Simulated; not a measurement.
**Notes on CrPb2O5**

```yaml
crystal:
  lattice:
    - [0.00000, 5.65543, 0.00000]
    - [6.97500, -2.82771, 0.00000]
    - [3.02996, 0.00000, -6.43024]
  atoms:
    - { symbol: Cr, position: [0.17150, 0.34300, 0.34700] }
    - { symbol: Cr, position: [0.82850, 0.65700, 0.65300] }
    - { symbol: Pb, position: [0.52350, 0.04700, 0.73400] }
    - { symbol: Pb, position: [0.47650, 0.95300, 0.26600] }
    - { symbol: O, position: [0.40260, 0.33040, 0.21910] }
    - { symbol: O, position: [0.07220, 0.66960, 0.78090] }
    - { symbol: O, position: [0.59740, 0.66960, 0.78090] }
    - { symbol: O, position: [0.92780, 0.33040, 0.21910] }
    - { symbol: O, position: [0.28380, 0.56760, 0.37030] }
    - { symbol: O, position: [0.71620, 0.43240, 0.62970] }
    - { symbol: O, position: [0.25000, 0.00000, 0.00000] }
    - { symbol: O, position: [0.75000, 0.00000, 0.00000] }
    - { symbol: Pb, position: [0.14350, 0.28700, 0.89250] }
    - { symbol: Pb, position: [0.85650, 0.71300, 0.10750] }
    - { symbol: O, position: [0.07180, 0.14360, 0.57930] }
    - { symbol: O, position: [0.92820, 0.85640, 0.42070] }
```

The numbers come from plane-wave PAW DFT: PBE, no spin polarisation, 420 eV, 4×4×4 Γ-centred k points, fermi-dirac occupations (width 0.1 eV). Nothing was relaxed.

Problem. What is the character of the valence top and the conduction bottom?

Solution. Within 0.7 eV of the edges, the states project mainly on O p (66 %) and Pb s (22 %) below the gap and on Cr d (51 %) and O p (36 %) above it.

Problem. How is the charge shared?

Solution. Bader charges in e: Cr +2.07, Pb +1.38 to +1.44, O -1.18 to -0.91. In the mean Cr gives up most and O takes most.

Problem. Metal or insulator? Give the gap.

Solution. The gap is 1.81 eV, indirect (the least direct gap found is 2.20 eV).

Problem. Is it stable against the elements?

Solution. -1.53 eV an atom against the elements' usual phases (free molecules for gases, crystals otherwise, with no correction for O₂ or N₂), so it is bound against them; other compounds may still compete. Relaxing would lower it.

Problem. Where is the largest force?

Solution. The largest is on Pb3 (and as large on other atoms): 1.01 eV/Å, components (-0.56, 0.00, 0.84). It makes 138° with the line to a nearest neighbour, O11 at 2.27 Å, pointing away from it.

Origin: a database entry at a rescaled volume. Caveats: no spin polarisation, so a magnetic state may lie lower; no spin-orbit coupling, which can shift this gap by tenths of an eV.

Cost: 2 min on 1 thread of Intel(R) Xeon(R) 6975P-C (Granite Rapids), with other jobs on the host, peak memory 0.8 GiB (start from a saved density). The time holds forces, stress, Bader, DOS, ELF.
